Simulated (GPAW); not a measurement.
Crystal: C.

```
C
1.0
     0.00000    1.78340    1.78340
     1.78340    0.00000    1.78340
     1.78340    1.78340    0.00000
C
2
Direct
  0.49248 0.38838 0.46666
  0.75752 0.86162 0.78334
```

This isn't the form of C at room conditions, which is graphite.

The cell isn't the ideal one: all atoms moved at random, sigma 0.25 Å a component.

Base run:

| Property | Result |
| --- | --- |
| Program | GPAW 26.7.0 |
| Functional | PBE |
| Potentials or basis | GPAW PAW data sets (gpaw-data 1.2.1) |
| Cutoff | 800 eV |
| Basis | pw |
| k mesh | 13 × 13 × 13 |
| Occupations | fermi-dirac, width 0.05 eV |
| Spin | no spin polarisation |

Its results: band gap on the k mesh none (metal or under the smearing width); pressure 89.0 GPa; largest force 15.779 eV/Å.

Task: The run is repeated on the same cell with these changes: functional from PBE to PW91; potentials or basis from GPAW PAW data sets (gpaw-data 1.2.1) to PAW data sets generated in the run's folder for this functional. What comes out?

Result: Band gap on the k mesh none (metal or under the smearing width); pressure 88.4 GPa; largest force 15.623 eV/Å.

Caveats: the pressure on the cell as given is tens of GPa; forces of over 1 eV/Å show positions far from the minimum, so gaps and moduli don't describe the material at rest.

Wall-clock times with 2 atoms in the input: PBE single point, 1.7 min; PW91 single point, 1.9 min. They ran on one thread of AMD EPYC 9R14 (Zen 4). This isn't a like-for-like benchmark. The hosts were shared with other jobs, which can slow a run.
